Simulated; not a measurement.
# CaCl₂: strain energy, fitted

CaCl₂, Pnnm, a = 6.251 Å, b = 6.490 Å, c = 4.153 Å. The program: r2SCAN, PAW, 500 eV, Γ-centred 4×4×6 mesh on 6 atoms, Gaussian smearing 0.02 eV; no spin polarisation. Series: strain along c alone, the other axes held, atoms relaxed; x is the strain in per cent. y is the free energy over the unstrained cell, V0 = 28.079 Å³/atom.

```tsv
x (%)	y (meV/atom)
-3.0	?
-2.0	1.91
-1.0	0.49
0.0	0.00
1.0	0.40
2.0	1.67
3.0	3.79
```

Question: Fit y = c2 x² + c3 x³ to the other rows, turn c2 into a modulus, and predict the missing energy.

Answer: Least squares on the rows shown. y = 0.4527 x² − 0.01127 x³. In eV per unit strain² c2 is 4.527; this is C33 with relaxed ions (E = ½ C33 V0 ε²): 2 × 4.527 × 160.2 / (28.079) = 52 GPa. With a term in x⁴ added, the coefficient of x² becomes 0.4335, 4 % less, which shows how far this figure hangs on the form. At x = -3.0 the fit asked for gives 4.38 meV/atom. The run gave 4.29 meV/atom, so the fit is 0.09 meV/atom too high, a small miss on the scale of the series.

Timing: 14 of the runs behind this (inputs of 6 atoms) took 23 s to 2 min of wall time each (median 1.7 min), on one thread of Arm Neoverse V1 or Arm Neoverse V2. The hosts were shared, and the program was a development build.
